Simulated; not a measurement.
## CsHgCl3 under pressure: fit and missing row

CsHgCl3, Pm-3m, a = 5.396 Å. The structure is a COD entry; whether it is the stable form wasn't checked. The program: PBE, PAW, 420 eV, Γ-centred 8×8×8 mesh on 5 atoms, Gaussian smearing 0.10 eV; no spin polarisation. Cell and atoms are relaxed at each pressure, and no other structure is tried, so the rows at high pressure may lie past a change of phase.

| V (Å³/atom) | P (GPa) |
| --- | --- |
| ? | 60.00 |
| 21.140 | 29.98 |
| 23.981 | 14.99 |
| 26.234 | 7.99 |
| 28.817 | 3.03 |
| 31.422 | 0.01 |
| 37.201 | -3.01 |

Task: Take V0 = 31.422 Å³/atom, count pressures from its P0 = 0.01 GPa, fit the third-order Birch–Murnaghan form to the other rows, and predict the missing volume.

Result: With the Eulerian strain f = ½[(V0/V)^(2/3) − 1] and y = (P − P0)/[3f(1 + 2f)^(5/2)], the form is the line y = B0 + 1.5 B0 (B0′ − 4) f. Rows (f, y): 0.15121, 34.1; 0.09871, 32.2; 0.06392, 30.8; 0.02970, 29.3; -0.05322, 25.1. Means f = 0.05806, y = 30.300; Σ(Δf)² = 0.02355, ΣΔfΔy = 1.041; the slope is their ratio. y = 27.73 + 44.21 f GPa, so B0 = 27.7 GPa and B0′ = 4 + 2 × (44.21)/(3 × 27.73) = 5.06. P = 60.00 GPa is met at f = 0.21728 (y = 37.34), so V = V0 (1 + 2f)^(−3/2) = 18.287 Å³/atom. The run gave 18.154 Å³/atom, so the fit is 0.133 Å³/atom too high, 0.7 % of the span of the series, against an rms of 0.064 Å³/atom on the fitted rows. The row lies outside the fitted range. The points of y bend away from a line: a fourth-order term fitted to them gives P = 59.73 GPa at this row's volume (the line 61.97, the run 60.00).

Spin–orbit coupling is left out, which can shift energies with elements as heavy as these.

Symmetry holds off the tilts and polar distortions that many cubic perovskites undergo.

Cost: 7 of the runs behind this (inputs of 5 atoms) took 27 to 45 s of wall time each (median 35 s), on one thread of Intel Xeon Platinum 8375C (Ice Lake). Of these: PBE cell relaxation, 36 s. Launch command: `dft run input.yaml --threads 1 --pin off --max-ram 2560MiB --backend cpu --events-out ev --progress --plain --runs-dir out`. The hosts were shared with other jobs. The program was a development build.
